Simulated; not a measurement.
**TaTl3Se4: ab initio molecular dynamics**

These are results of an electronic-structure code, DFT PBEsol, scalar-relativistic, plane waves, PAW, not measurements. Cutoff 420 eV, Γ-centred 1×1×1 k-points, Fermi–Dirac smearing of 0.22 eV. The mesh is coarse. Spin–orbit coupling is left out, which can shift energies with elements as heavy as these. No spin polarisation.

16 atoms, starting at 1.10 times the perfect crystal's volume (space group I-43m, the cell as given, not relaxed at this level); Nosé–Hoover thermostat at 2600 K, fixed cell; 87 steps of 1.5 fs. The run is short and not equilibrated.

First frame:

```xyz
16
Lattice="8.2242 0.0000 0.0000 0.0000 8.2242 0.0000 0.0000 0.0000 8.2242" Properties=species:S:1:pos:R:3 pbc="T T T"
Ta    0.0000    0.0000    0.0000
Ta    4.1121    4.1121    4.1121
Tl    0.0000    4.1121    0.0000
Tl    4.1121    0.0000    4.1121
Tl    4.1121    0.0000    0.0000
Tl    0.0000    4.1121    4.1121
Tl    0.0000    0.0000    4.1121
Tl    4.1121    4.1121    0.0000
Se    2.6794    2.6794    2.6794
Se    6.7916    6.7916    6.7916
Se    1.4327    6.7916    1.4327
Se    5.5448    2.6794    5.5448
Se    6.7916    1.4327    1.4327
Se    2.6794    5.5448    5.5448
Se    1.4327    1.4327    6.7916
Se    5.5448    5.5448    2.6794
```

```yaml
Mean_temperature_over_the_second_half: 1433 K
Mean_pressure_over_the_second_half_kinetic_part_included: 1.0 GPa
Mean_potential_energy_above_the_perfect_crystal_as_given_at_volume_ratio_1;_besides_heat_the_difference_comes_from_the_volume_10_%_larger_and_the_crystal's_own_forces_of_up_to_0.61_eV/Å_and_pressure_of_-1.9_GPa;_its_own_run_had_another_smearing_without_effect_beside_its_gap: 244 meV/atom
Drift_of_the_conserved_energy_over_the_run: 0.0097 meV/atom
Mean-square_drift_of_Se_from_first_to_last_step_mean_shift_of_all_atoms_removed: 0.33 Å²
Mean-square_drift_of_Ta_from_first_to_last_step_mean_shift_of_all_atoms_removed: 0.19 Å²
Mean-square_drift_of_Tl_from_first_to_last_step_mean_shift_of_all_atoms_removed: 0.37 Å²
```

Pair distribution functions g(r), second half of the run, up to half the cell's height:

| r (Å) | Se-Se | Se-Ta | Se-Tl | Ta-Tl |
| --- | --- | --- | --- | --- |
| 2.05 | 0.0 | 0.0 | 0.0 | 0.0 |
| 2.15 | 0.0 | 0.8 | 0.0 | 0.0 |
| 2.25 | 0.0 | 5.0 | 0.0 | 0.0 |
| 2.35 | 0.0 | 16.6 | 0.0 | 0.0 |
| 2.45 | 0.0 | 13.8 | 0.0 | 0.0 |
| 2.55 | 0.0 | 2.7 | 1.7 | 0.0 |
| 2.65 | 0.0 | 0.0 | 1.0 | 0.0 |
| 2.75 | 0.0 | 0.0 | 0.8 | 0.0 |
| 2.85 | 0.0 | 0.0 | 1.2 | 0.0 |
| 2.95 | 0.2 | 0.0 | 2.2 | 0.0 |
| 3.05 | 0.1 | 0.0 | 0.7 | 0.9 |
| 3.15 | 0.2 | 0.0 | 0.2 | 0.8 |
| 3.25 | 0.1 | 0.0 | 2.5 | 0.8 |
| 3.35 | 1.4 | 0.0 | 1.7 | 0.9 |
| 3.45 | 0.8 | 0.0 | 1.7 | 0.1 |
| 3.55 | 0.8 | 0.0 | 1.9 | 0.0 |
| 3.65 | 1.6 | 0.0 | 2.1 | 0.0 |
| 3.75 | 2.0 | 0.0 | 3.2 | 0.0 |
| 3.85 | 1.3 | 0.0 | 1.9 | 2.5 |
| 3.95 | 1.6 | 0.0 | 1.6 | 1.2 |
| 4.05 | 0.7 | 0.0 | 1.4 | 5.3 |

Along the run (potential energy from its first value; pressure with the kinetic part):

| t (fs) | T (K) | ΔE_pot (meV/atom) | P (GPa) |
| --- | --- | --- | --- |
| 0.0 | 2600 | 0.0 | -3.9 |
| 4.5 | 2559 | 5.0 | -4.0 |
| 9.0 | 2514 | 10.5 | -3.9 |
| 13.5 | 2467 | 16.2 | -3.8 |
| 18.0 | 2420 | 22.1 | -3.6 |
| 22.5 | 2373 | 27.9 | -3.2 |
| 27.0 | 2329 | 33.6 | -2.9 |
| 31.5 | 2287 | 39.0 | -2.4 |
| 36.0 | 2248 | 44.3 | -2.0 |
| 40.5 | 2207 | 50.0 | -1.5 |
| 45.0 | 2157 | 56.9 | -0.9 |
| 49.5 | 2089 | 66.2 | -0.4 |
| 54.0 | 1997 | 78.6 | 0.1 |
| 58.5 | 1879 | 94.3 | 0.6 |
| 63.0 | 1740 | 112.7 | 1.1 |
| 67.5 | 1592 | 132.6 | 1.6 |
| 72.0 | 1448 | 152.0 | 1.9 |
| 76.5 | 1323 | 169.3 | 2.2 |
| 81.0 | 1227 | 183.4 | 2.3 |
| 85.5 | 1165 | 193.5 | 2.3 |
| 90.0 | 1141 | 199.3 | 2.2 |
| 94.5 | 1161 | 200.3 | 1.9 |
| 99.0 | 1225 | 196.4 | 1.6 |
| 103.5 | 1328 | 188.5 | 1.1 |
| 108.0 | 1453 | 178.8 | 0.6 |
| 112.5 | 1576 | 170.2 | 0.1 |
| 117.0 | 1676 | 165.1 | -0.3 |
| 121.5 | 1742 | 164.7 | -0.8 |
| 126.0 | 1773 | 168.8 | -1.1 |
| 130.5 | 1775 | 176.3 | -1.3 |

Cost: 1 run of about 3.9 core-minutes (earlier runs that led there not counted), on Intel Xeon Platinum 8488C (Sapphire Rapids) (shared hosts).